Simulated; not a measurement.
# Migration of Na in Si

Method: DFT PBE, scalar-relativistic, plane waves, PAW. Settings: 420 eV cutoff, 2×2×2 k-mesh, shifted by half a step, Gaussian smearing of 0.02 eV, no spin polarisation.

Host crystal, relaxed:

```
Si
1.0
     0.00000    2.73505    2.73505
     2.73505    0.00000    2.73505
     2.73505    2.73505    0.00000
Si
2
Cartesian
  4.1026 4.1026 4.1026
  2.7350 2.7350 2.7350
```

In a supercell of 32 host sites with charge +1, interstitial Na hops to an equivalent place, moving 2.37 Å between the relaxed ends. Climbing-image nudged elastic band at fixed cell with images 0 (start) to 6 (end), the path measured over all atoms, converged to 0.05 eV/Å; the order of the saddle wasn't checked, and the small cell leaves errors of about a tenth of an eV.

Supercell rows in host cell vectors: -1 3 -1; -1 -1 -1; -1 -1 3. Na was set at (0.000, 0.000, 0.000) of the host cell.

At the relaxed start Na has 4 Si at 2.52 Å, 6 Si at 2.78 Å.

(1) How high is the barrier, and where does the atom pass?

Results:

(1) 1.18 eV at image 3, where Na has 6 Si at 2.46 Å.

Cost: 1 run of about 15 core-minutes, on AMD EPYC 7R43 (Zen 3) (shared hosts).